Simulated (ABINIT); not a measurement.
ScF3:

```
Sc F
1.0
     4.01245    0.00000    0.00000
     0.00000    4.01245    0.00000
     0.00000    0.00000    4.01245
Sc F
1 3
Direct
  0.00000 0.00000 0.00000
  0.00000 0.00000 0.50000
  0.00000 0.50000 0.00000
  0.50000 0.00000 0.00000
```

| Item | Value |
| --- | --- |
| Program | ABINIT 10.8.3 (patched build) |
| Task | single point |
| Functional | PBE |
| Potentials or basis | JTH PAW PBE v2.0 |
| Cutoff | 626 eV |
| k mesh | 7 × 7 × 7 |
| Occupations | fermi-dirac, width 0.05 eV |
| Spin | no spin polarisation |

On this cell: pressure 3.8 GPa; largest force zero by symmetry; band gap on the k mesh 6.37 eV, indirect (least direct gap 6.87 eV).

The same run follows on a disturbed copy (atoms moved at random, drawn with an rms of 0.05 Å):

```xyz
4
Lattice="4.0125 0.0000 0.0000 0.0000 4.0125 0.0000 0.0000 0.0000 4.0125" Properties=species:S:1:pos:R:3 pbc="T T T"
Sc   -0.0105   -0.0162    0.0346
F     0.0024    0.0059    2.0802
F     0.0509    2.0571    0.0018
F     1.9979    0.0226   -0.0224
```

Question: What changes?

Answer: The energy moves by +11.8 meV/atom; pressure 4.2 GPa; largest force 0.839 eV/Å; band gap on the k mesh 6.39 eV, indirect (least direct gap 6.89 eV).

Forces in eV/Å, atoms in the order of the input:
```
Sc   0.022  0.681  0.399
F   -0.035  0.075 -0.695
F   -0.084 -0.822  0.142
F    0.097  0.067  0.154
```

Stress tensor (GPa, compression positive):
```
 3.79 -0.07  0.00
-0.07  4.72 -0.03
 0.00 -0.03  4.15
```

Caveats: an odd mesh through Γ misses points on the zone boundary, where band edges often lie; the atomic spheres overlap.

Timing: of two timed runs behind this (PBE single point; inputs of 4 atoms), the shorter needed 65 s of wall time and the longer 9 min, on one thread of AMD EPYC 7R43 (Zen 3). Launch command: `abinit run.abi > log 2>&1`. The hosts were shared with other jobs.
